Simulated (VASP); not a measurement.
**MgTe: single point with PBE**

Crystal: MgTe.

```
Mg Te
1.0
     4.20161    0.25286    0.18176
    -1.88182    3.76512   -0.18176
     0.29596   -0.17087    7.20137
Mg Te
2 2
Direct
  0.01141 0.98859 0.51340
  0.96742 0.03258 0.95362
  0.34823 0.65177 0.24661
  0.67293 0.32707 0.78637
```

The cell comes from a database or a generator and needn't be the stable form of this composition.

The cell isn't the ideal one: strained and moved within a subgroup.

```yaml
Program: VASP 6.6.1
Task: single point
Functional: PBE
Potentials_or_basis: VASP PAW PBE potentials, release 64 (Mg, Te)
Cutoff: 520 eV
k_mesh: 9 × 9 × 4
Occupations: gaussian, width 0.02 eV
Spin: no spin polarisation
```

| Property | Result |
| --- | --- |
| Pressure | -0.2 GPa |
| Largest force | 2.777 eV/Å |
| Band gap on the k mesh | 0.23 eV, indirect (least direct gap 0.51 eV) |

Forces in eV/Å, atoms in the order of the input:
```
Mg   0.026 -0.015 -1.168
Mg   1.334 -0.770  2.310
Te  -0.122  0.070  0.520
Te  -1.238  0.715 -1.662
```

Stress tensor (GPa, compression positive):
```
 2.37 -3.42  2.21
-3.42 -1.58 -1.28
 2.21 -1.28 -1.45
```

Levels at points of the mesh, in eV from the valence-band top:
```csv
k point,band 6,band 7,band 8,band 9,band 10,band 11
"(0.00, 0.00, 0.00)",-0.83,-0.57,-0.07,0.44,2.08,3.31
"(0.00, 0.00, 0.50)",-1.90,-0.54,0.00,1.17,2.69,2.96
```

Run time: 90 s on 1 thread of Intel(R) Xeon(R) 6975P-C (Granite Rapids) (shared host), peak memory 0.34 GiB.

Caveat: spin-orbit coupling is left out, which moves the levels of the heavy elements; an odd mesh through Γ misses points on the zone boundary, where band edges often lie; forces of over 1 eV/Å show positions far from the minimum, so gaps and moduli don't describe the material at rest.
